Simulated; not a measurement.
MgS (P6_3mc) from a database of computed structures, relaxed with r2SCAN, was run under altered settings. All numbers are computed, without spin polarisation but where a row says otherwise.

```yaml
crystal:
  lattice:
    - [4.02866, 0.00000, 0.00000]
    - [-2.01433, 3.48893, 0.00000]
    - [0.00000, 0.00000, 6.45422]
  atoms:
    - { symbol: Mg, position: [0.66667, 0.33333, 0.49712] }
    - { symbol: Mg, position: [0.33333, 0.66667, 0.99712] }
    - { symbol: S, position: [0.33333, 0.66667, 0.37788] }
    - { symbol: S, position: [0.66667, 0.33333, 0.87788] }
```

The base run's other keys:
```yaml
kpoints:
  mp_grid: { grid: [6, 6, 2] }
hamiltonian:
  xc: hse06
scf:
  occupations: { method: fixed }
  n_extra_bands: 5
```

It takes 13 iterations with 1785 plane waves at 420 eV and 14 k points, and leaves a mean stress of +0.02 GPa. The gap over this mesh is 4.535 eV. It ran on 4 threads of Arm Neoverse N1 (shared host).

Outcomes, with energy and stress as changes against the base:
```tsv
setting	outcome	ΔF (meV/atom)	Δ mean stress (GPa)	gap on the mesh (eV)	iterations	wall time
PBE hybrid, exx coeff 1.0, omega 0.2078 1/Å	converged	–	-2.7	7.973	22	33 s
hamiltonian.xc: hiss	refused	–	–	–	–	0.67 s
PBE hybrid, exx coeff 0.3, omega 0.1 1/Å	converged	–	-0.3	5.143	13	24 s
basis.ecutrho_ratio: 8	converged	0.0	0.0	4.535	12	25 s
```
A dash marks a value that wasn't obtained or can't be compared. Stress is positive in compression. The base took 24 s. The base's mesh is coarse for a hybrid, so its own values aren't converged.

- PBE hybrid, exx coeff 1.0, omega 0.2078 1/Å. That is 100 % exact exchange, screened with ω = 0.2078 1/Å, against HSE06's 25 % screened at 0.208 1/Å. The mean stress moves by -2.7 GPa and the gap on the mesh by +3.438 eV (to 7.973). Totals of different functionals aren't comparable.
- hamiltonian.xc: hiss. It is rejected at once. Error: inconsistent input (scf.exx.singularity, hamiltonian.xc): left to auto with a screened hybrid — auto would keep the own limit of the kernel of several ranges that all end (none), and with it the interaction's periodic images, which move energies and levels by what the mesh and the cell leave; type `singularity […]
- PBE hybrid, exx coeff 0.3, omega 0.1 1/Å. That is 30 % exact exchange, screened with ω = 0.1 1/Å, against HSE06's 25 % screened at 0.208 1/Å. The mean stress moves by -0.3 GPa and the gap on the mesh by +0.607 eV (to 5.143). Totals of different functionals aren't comparable. The program warns that on this mesh the truncation of the exchange isn't bounded, so part of the change can be an error of the mesh.

Within 1 meV an atom, 0.1 GPa and 0.005 eV of the base stay: basis.ecutrho_ratio: 8.

The stress of a hybrid is loosely converged in these runs.

The meshes of the hybrids are coarse, so their gaps aren't converged to the digits shown.
